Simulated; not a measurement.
An input (plane waves, PAW) for Be₂B that has something wrong with it:

```yaml
crystal:
  lattice:
    - [0.0, 2.2768877296, 2.2768877296]
    - [2.2768877296, 0.0, 2.2768877296]
    - [2.2768877296, 2.2768877296, 0.0]
  atoms:
    - { symbol: Be, position: [0.25, 0.25, 0.25] }
    - { symbol: Be, position: [0.75, 0.75, 0.75] }
    - { symbol: B, position: [0.0, 0.0, 0.0] }
basis:
  ecutwfc: 420
  ecutrho_ratio: 4
kpoints:
  mp_grid: { grid: [12, 12, 12] }
hamiltonian:
  xc: pbesol
scf:
  occupations: { method: gaussian, width: 0.05 }
  mixing_beta: 60
  max_iter: 80
output:
  forces: true
  stress: true
```

Launched as:
```sh
dft run input.yaml --threads 4 --pin off --max-ram 4096MiB --backend cpu --events-out ev --progress --plain --runs-dir out
```

What is wrong with it?

A keyword of another program. Against the sound input: scf.mixing_beta: 60 (the cap on iterations is only a precaution).

What the program printed:

```
Error: YAML parse error: error: line 19 column 3: unknown field `mixing_beta`, expected one of max_iter, algorithm, n_extra_bands, self_checks, convergence, lower_state_search, omitted_lower_state_checks, lower_solution_reach, mixing, occupations, eigensolver, initial_density, exx
  --> <input>:19:3
   |
```

The input was refused before any iteration. It ran for 0.02 s on 4 threads of Arm Neoverse N1 (shared host), peak memory 0.06 GiB. The run before the change (PBEsol, 420 eV, 12×12×12 mesh) gave:

```tsv
run	P (GPa)	gap on the mesh (eV)	cell moment (μB)	largest force component (eV/Å)
sound	-0.1	metal	–	0.000
```

The chain of runs began from a cell as deposited in COD, expanded in volume.

Of that run: The cell is a metal with an odd number of electrons, and spin polarisation wasn't tried.
